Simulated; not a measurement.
**Response of CdTe to small distortions**

```
Cd Te
1.0
     0.00000    3.06656    3.06656
     3.06656    0.00000    3.06656
     3.06656    3.06656    0.00000
Cd Te
1 1
Cartesian
  0.0000 0.0000 0.0000
  3.0666 3.0666 3.0666
```

Atom numbers follow the list: Cd1, Te2.

Structure from Materials Project entry mp-2388 (possibly hypothetical), not relaxed further.

Spin–orbit coupling is left out, though it moves levels of the heavy atoms by tenths of an eV or more.

These are results of DFT, r2SCAN, all-electron LAPW, scalar-relativistic, not measurements.

Sampling and basis: a Γ-centred 10×10×10 k mesh, Fermi–Dirac smearing of 0.03 eV, basis error target 1 meV/atom, no spin polarisation.

The unchanged cell is at -1.25 GPa, so energy changes include a term −P ΔV where the volume moves.

In a metal, stresses and small energies carry noise from the k mesh.

x, y and z are the Cartesian axes of the cell as listed; fractional coordinates follow a strain, and an engineering shear is twice the off-diagonal strain component.

Question: One change gave: energy change +2 meV/atom; stress change (xx, yy, zz, yz, xz, xy) 0.53, 0.53, -0.81, 0.00, 0.00, 0.00 GPa, compression positive. Which change was it?
A. x and y strained by -1 %, z held
B. atom 1 (Cd) moved by (0.0849, 0.0849, 0.0000) Å
C. z strained by +2 % at fixed volume

Answer: C. For x and y strained by -1 %, z held: energy change -2 meV/atom; stress change (xx, yy, zz, yz, xz, xy) 1.20, 1.20, 0.63, 0.00, 0.00, 0.00 GPa, compression positive. For atom 1 (Cd) moved by (0.0849, 0.0849, 0.0000) Å: energy change +3 meV/atom; stress change (xx, yy, zz, yz, xz, xy) 0.36, 0.36, -0.05, 0.00, 0.00, -0.04 GPa, compression positive; change of the force on Cd1 (-0.072, -0.072, 0.000) eV/Å.

Question: What force constant does this one finite step give for Cd1 along its displacement (all its periodic images move with it)?

Answer: k = −ΔF·u/|u|² = 0.84 eV/Å², so the force pulls the atom back.

Timing: 4 timed runs behind this (inputs of 2 atoms) needed 23 to 68 s of wall time each, on one thread of Arm Neoverse V2 (where recorded). Launch command of the longest: `dft run input.yaml --threads 1 --pin off --max-ram 2048MiB --backend cpu --events-out ev --progress --plain --runs-dir out`. Some hosts were shared with other jobs. The program was a development build.
